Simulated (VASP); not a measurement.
Runs of VASP 6.6.1 on RbCl. The structure is cubic, space group Pm-3m (No. 221). Conventional cell: a = 3.936 Å, b = 3.936 Å, c = 3.936 Å, α = 90.00°, β = 90.00°, γ = 90.00°. Rb (site symmetry m-3m) has 8 Cl at 3.41 Å as nearest neighbours. Cl (site symmetry m-3m) is surrounded by 8 Rb at 3.41 Å. Measurements of this composition are mostly on another form, of space group No. 225.

| level | gap on the mesh (eV) | pressure (GPa) |
| --- | --- | --- |
| SCAN | 5.74 | -0.4 |
| revPBE | 5.25 | - |
| r2SCAN | 5.77 | -0.1 |
| TPSS | 5.37 | (a) |
| PW91 | (b) | - |

Alike in all rows: task band structure; potentials or basis VASP PAW PBE potentials, release 64 (Rb_sv, Cl); no spin polarisation; cell as given; k mesh 7 × 7 × 7; cutoff (eV) 520; smearing fermi-dirac 0.05 eV.

Task: Fill in the values left out.

Result: (a) 0.8; (b) 5.00.

Caveats: the PAW data sets were made with another functional, which shifts forces and pressure a little.

A k mesh can miss the band edges, and the runs leave out spin-orbit coupling on Rb.

Wall times with 2 atoms in the input: PW91 band structure, 38 s; revPBE band structure, 39 s; TPSS band structure, 2 min; r2SCAN band structure, 2 min; SCAN band structure, 2.1 min. They ran on one MPI rank of Intel Xeon 6975P-C (Granite Rapids). Each time covers all that its run computed. The hosts were shared, so the times are rough.
